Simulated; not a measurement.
Set up this calculation, as the native input.

```
Task                : single point
Functional          : PBE
Potentials or basis : all-electron LAPW, scalar-relativistic
Cutoff              : 203 eV (chosen from the basis error)
Basis error allowed : 0.001 eV/atom
k mesh              : 8 × 8 × 8
Occupations         : fermi-dirac, width 0.05 eV
Spin                : no spin polarisation
```

Crystal: MgSe.

```
Se Mg
1.0
     0.00000    2.72550    2.72550
     2.72550    0.00000    2.72550
     2.72550    2.72550    0.00000
Se Mg
1 1
Direct
  0.48691 0.50455 0.49757
  0.00322 0.99083 0.99151
```

The cell isn't the ideal one: atoms moved at random, drawn with an rms of 0.05 Å.

One way to write it, as run:

input.yaml

```yaml
crystal:
  lattice:
    - [0.0, 2.7255, 2.7255]
    - [2.7255, 0.0, 2.7255]
    - [2.7255, 2.7255, 0.0]
  atoms:
    - { symbol: Se, position: [0.486907, 0.504546, 0.497568] }
    - { symbol: Mg, position: [0.003217, -0.009171, -0.008489] }
kpoints:
  mp_grid: { grid: [8, 8, 8] }
scf:
  occupations: { method: fermi_dirac, width: 0.05 }
hamiltonian:
  xc: pbe
  pseudopotentials: { kind: all_electron, lapw: { basis_error: 0.001 } }
output:
  forces: true
  stress: true
  eigenvalues: true
  populations: true
```

Potentials or basis: all-electron LAPW, scalar-relativistic.

The run is started by

```sh
$ dft run input.yaml --threads 1 --pin off --max-ram 2560MiB --backend cpu --events-out ev --progress --plain --runs-dir out
```

Results of the run:

The pressure is 2.1 GPa and the largest force is 0.153 eV/Å. The band gap on the k mesh is 1.82 eV, indirect (least direct gap 2.60 eV). The loewdin charges are Se -1.26; Mg +1.42 e.

Caveat: the atomic charges don't sum to the cell's charge.

It took 63 s on 1 thread of Intel(R) Xeon(R) Platinum 8259CL CPU @ 2.50GHz (Skylake/Cascade Lake), on a shared host, peak memory 0.55 GiB.
